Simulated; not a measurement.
K2S: the effect of functional

K2S:

```
K S
1.0
     0.00000    3.63127    3.63127
     3.63127    0.00000    3.63127
     3.63127    3.63127    0.00000
K S
2 1
Direct
  0.25000 0.25000 0.25000
  0.75000 0.75000 0.75000
  0.00000 0.00000 0.00000
```

The cell is a database's computed one.

The cell isn't the ideal one: volume scaled by 0.94.

Alike in all runs:

| Property | Result |
| --- | --- |
| Program | unnamed code |
| Task | single point |
| Potentials or basis | all-electron LAPW, scalar-relativistic |
| Cutoff | 124 eV (chosen from the basis error) |
| Basis error allowed | 0.002 eV/atom |
| k mesh | 6 × 6 × 6 |
| Occupations | fermi-dirac, width 0.05 eV |
| Spin | no spin polarisation |

```tsv
functional	gap on the mesh (eV)	pressure (GPa)
LDA	2.24	-0.7
PBEsol	2.42	0.7
r2SCAN	?	?
```

Task: What does the run with functional r2SCAN give?

Result: gap on the mesh 2.90 eV; pressure 1.3 GPa.

A k mesh can miss the band edges.

Wall-clock times with 3 atoms in the input: LDA single point, 1.8 s; PBEsol single point, 2.3 s; r2SCAN single point, 2.7 s. They ran on 2 threads of Arm Neoverse V1. Each time covers all that its run computed. The hosts were shared, so the times are rough. The program was a development build.
